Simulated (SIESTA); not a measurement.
## BaFeO3 in SIESTA: the effect of Hubbard term

The system is BaFeO3.

```xyz
5
Lattice="4.0200 0.0000 0.0000 0.0000 4.0200 0.0000 0.0000 0.0000 4.0200" Properties=species:S:1:pos:R:3 pbc="T T T"
Ba    0.0000    0.0000    0.0000
Fe    2.0100    2.0100    2.0100
O     2.0100    0.0000    2.0100
O     0.0000    2.0100    2.0100
O     2.0100    2.0100    0.0000
```

Alike in all runs:

* Program: SIESTA 5.4.2
* Task: density of states
* Functional: PBEsol
* Potentials or basis: PseudoDojo 0.4 standard (PBEsol files)
* Basis: DZP (energy shift 0.003 Ry; two zetas on semicore shells; d shell added on Ba)
* Grid cutoff: 800 Ry
* Energy shift: 0.003 Ry
* k mesh: 5 × 5 × 5
* Occupations: fermi-dirac, width 0.05 eV
* Spin: collinear spin, ferromagnetic start
* Starting moments: [0.0, 3.0, 0.0, 0.0, 0.0] μB
* Hubbard projector method: 1
* U from the first cycle: yes
* broadening (eV): 0.1 eV
* window from (eV): -10 eV
* window to (eV): 10 eV

| Hubbard term | pressure (GPa) | moment (μB) |
| --- | --- | --- |
| none | -10.7 | 3.76 |
| Fe d U = 2 eV | ? | ? |
| Fe d U = 4 eV | -5.3 | 4.28 |
| Fe d U = 6 eV | -2.6 | 4.57 |

Q: What does the run with Hubbard term Fe d U = 2 eV give?

A: Pressure -7.6 GPa; moment 4.11 μB.

Worked out: A straight line through the other rows of the pressure, of slope 1.35 GPa per eV, gives -8.0 GPa, against the run's -7.6. A straight line through the other rows of the moment, of slope 0.134 μB per eV, gives 4.02 μB, against the run's 4.11.

Caveats: this set's barium file shifts pressures by up to 1 GPa against other sets; short orbitals over semicore shells can move pressures by several GPa; the basis of atomic orbitals isn't converged, which shifts pressures, moduli and gaps; a cell with one magnetic atom can't hold antiferromagnetic order, which such compounds often take; semilocal functionals often make such compounds metallic where correlation or magnetic order opens a gap, which also shifts bond lengths (some runs).

Time and hardware: 4 timed runs behind this (inputs of 5 atoms) needed 2.8 to 5.9 min of wall time each, on one thread of Arm Neoverse V2. Launch command of the longest: `siesta BaFeO3.fdf > BaFeO3.out 2>&1`. The hosts were shared, so the times are rough.
